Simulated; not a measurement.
SnSeS:

```
Sn Se S
1.0
     3.76020    0.00000    0.00000
    -1.88010    3.25643    0.00000
     0.00000    0.00000    6.36403
Sn Se S
1 1 1
Direct
  0.33333 0.66667 0.00765
  0.00000 0.00000 0.75771
  0.66667 0.33333 0.23464
```

The cell comes from a database or a generator and needn't be the stable form of this composition.

Base run:

```yaml
Program: an electronic-structure code
Functional: r2SCAN
Potentials_or_basis: all-electron LAPW, scalar-relativistic
Cutoff: 236 eV
Density_cutoff: 945 eV
Basis_error_allowed: 0.002 eV/atom
k_mesh: 8 × 8 × 4
Occupations: fermi-dirac, width 0.05 eV
Spin: no spin polarisation
```

Its results: band gap on the k mesh 1.29 eV, indirect (least direct gap 1.75 eV); pressure -0.1 GPa; largest force 0.017 eV/Å.

Q: The run is repeated on the same cell with these changes: functional from r2SCAN to LDA. What comes out?

A: Band gap on the k mesh 0.85 eV, indirect (least direct gap 1.18 eV); pressure -2.3 GPa; largest force 0.083 eV/Å.

r2SCAN gives the wider gap, since meta-GGAs in the generalised Kohn-Sham scheme recover part of the derivative discontinuity.

Caveats: spin-orbit coupling is left out, which moves the levels of the heavy elements.

Not every run made on this cell is shown here.

Wall time of the runs with 3 atoms in the input: LDA band structure, 25 s; r2SCAN band structure, 30 s. They ran on 2 threads of Arm Neoverse V1. Each time covers all that its run computed. The hosts were shared, so the times are rough. The program was a development build.
